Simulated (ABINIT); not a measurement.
Set up this calculation in ABINIT 10.8.3 (patched build), as the native input.

```
Task                : equation of state
Functional          : BLYP
Potentials or basis : JTH PAW PBE v2.0
Cutoff              : 599 eV
k mesh              : 8 × 8 × 8
Occupations         : fermi-dirac, width 0.05 eV
Spin                : no spin polarisation
Fine-grid cutoff    : 1197.3 eV
```

The system is Ge.

```
Ge
1.0
     0.00000    2.82891    2.82891
     2.82891    0.00000    2.82891
     2.82891    2.82891    0.00000
Ge
2
Direct
  0.75000 0.75000 0.75000
  0.50000 0.50000 0.50000
```

These files were run (other wordings do the same):

run.abi

```
# Datasets: one volume each
ndtset 7
getwfk -1
scalecart1 3*0.9795861087
scalecart2 3*0.9864848297
scalecart3 3*0.9932883884
scalecart4 3*1.0000000000
scalecart5 3*1.0066227096
scalecart6 3*1.0131594038
scalecart7 3*1.0196128224

# Pseudopotentials
pp_dirpath "./"
pseudos "Ge.GGA_PBE-JTH.xml"

# Structure
acell 3*1.0
rprim
     0.0000000000     5.3458651312     5.3458651312
     5.3458651312     0.0000000000     5.3458651312
     5.3458651312     5.3458651312     0.0000000000
ntypat 1
znucl 32
natom 2
typat 1 1
xred
     0.7500000000     0.7500000000     0.7500000000
     0.5000000000     0.5000000000     0.5000000000

# Plane-wave basis
ecut 22.0
pawecutdg 44.0
pawxcdev 0

# k points
kptopt 1
ngkpt 8 8 8
nshiftk 1
shiftk 0.0 0.0 0.0

# Exchange and correlation
ixc -106131

# Bands and occupations
nband 18
occopt 3
tsmear 0.05 eV

# SCF cycle
nstep 100
tolvrs 1.0e-9

# Output
iomode 3
prtwf 1
prtden 0
prteig 0
prtebands 0
enunit 2
```

Potentials or basis: JTH PAW PBE v2.0.

Command:

```bash
$ abinit run.abi > log 2>&1
```

Results of the run:

```
Equilibrium volume : 25.47 Å³/atom (rough: see the caveat)
Bulk modulus       : 50 GPa (rough)
```

Caveat: pressures at fixed basis lie under the slope of the energies; the minimum lies near or beyond the end of the volumes run; the PAW data sets were made with another functional, which shifts forces and pressure a little; the atomic spheres overlap.

It took 2.1 min on 1 thread of Intel(R) Xeon(R) 6975P-C (Granite Rapids) (shared host), peak memory 0.17 GiB.
